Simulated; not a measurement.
**ZrO₂: the gap under strain**

ZrO₂, I4_1/amd, a = 4.031 Å, c = 10.760 Å. This isn't the usual stable structure of the compound. The program: PBE, PAW, 420 eV, Γ-centred 6×6×2 mesh on 12 atoms, Gaussian smearing 0.02 eV; no spin polarisation. Series: equal strain along all axes, cell held, atoms relaxed; x is the strain in per cent. The gap is sought over the whole zone.

```tsv
x (%)	gap y (eV)
-4.5	4.214
-3.0	4.140
-1.5	4.036
0.0	3.903
1.5	3.767
3.0	?
4.5	3.460
```

Task: Fit y = E0 + c1 x + c2 x² to the other rows, give the deformation potential for this strain, and predict the missing gap.

Result: Least squares on the rows shown. y = 3.9086 − 0.084886 x − 0.0034444 x². The deformation potential is 100 c1 = -8.49 eV per unit strain of each axis, or a third of that, -2.83 eV, as the usual dE_g/d ln V. With a term in x³ added, the coefficient of x becomes -0.09078, 7 % more, which shows how far this figure hangs on the form. At x = 3.0 the fit asked for gives 3.623 eV. The run gave 3.616 eV, so the fit is 0.007 eV too high, within twice the rms miss on the fitted rows (0.006 eV). Note that a band edge changes its point in the zone among the fitted rows.

Semilocal functionals give gaps under the measured ones; changes of the gap mostly carry over better.

Timing: 14 of the runs behind this (inputs of 12 atoms) needed 10 to 69 s of wall time each (median 40 s), on one thread of Arm Neoverse V2. Of these: PBE single point, 10 s; PBE relaxation (6 runs), 30 to 35 s each. This isn't a like-for-like benchmark. The hosts were shared, and the program was a development build.
